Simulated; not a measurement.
**LiPd: enthalpy against pressure**

LiPd, P-6m2, a = 2.798 Å, c = 4.162 Å. The structure is a COD entry; whether it is the stable form wasn't checked. The program: PBE, PAW, 420 eV, Γ-centred 18×18×10 mesh on 2 atoms, Gaussian smearing 0.10 eV; no spin polarisation. Cell and atoms are relaxed at each pressure, and no other structure is tried, so the rows at high pressure may lie past a change of phase. y is the enthalpy over the state at zero pressure; there V0 = 14.113 Å³/atom. The pressures are the targets, met within 0.03 GPa.

```tsv
P (GPa)	y (eV/atom)
-3.0	-0.2697
0.0	0.0000
3.0	0.2595
8.0	0.6738
15.0	1.2241
30.0	?
60.0	4.2801
```

Task: Fit y = c1 P + c2 P² + c3 P³ to the other rows, say what c1 and c2 mean, and predict the missing value.

Result: Least squares on the rows shown. y = 0.088005 P − 0.00047915 P² + 3.3554×10⁻⁶ P³. Since dH/dP = V, c1 is V0: 0.088005 eV/GPa × 160.2 = 14.098 Å³ against 14.113; c2 = −V0/(2B0) gives B0 = 92 GPa, where a Birch–Murnaghan fit to the volumes of the same runs (not shown) gives 78 GPa: a cubic over this range folds the higher terms into c2. Above P = −c2/(3 c3) = 48 GPa the cubic's slope, the volume, would rise with pressure, so the form fails there. At P = 30.0 the fit asked for gives 2.2995 eV/atom. The run gave 2.3182 eV/atom, so the fit is 0.0187 eV/atom too low, 0.41 % of the span of the series, against an rms of 0.0009 eV/atom on the fitted rows. With a term in P⁴ added, a fit to the same known rows predicts 2.3319 eV/atom, a smaller miss on the other side.

The mesh isn't the same in all rows (18×18×10, 18×18×12).

Timing: 7 of the runs behind this (inputs of 2 atoms) took 22 to 45 s of wall time each (median 32 s), on one thread of Intel Xeon 6975P-C (Granite Rapids), where recorded. Of these: PBE cell relaxation, 22 s. Launch command of the longest: `dft run input.yaml --threads 1 --pin off --max-ram 1331MiB --backend cpu --events-out ev --progress --plain --runs-dir out`. Some hosts were shared, and the program was a development build.
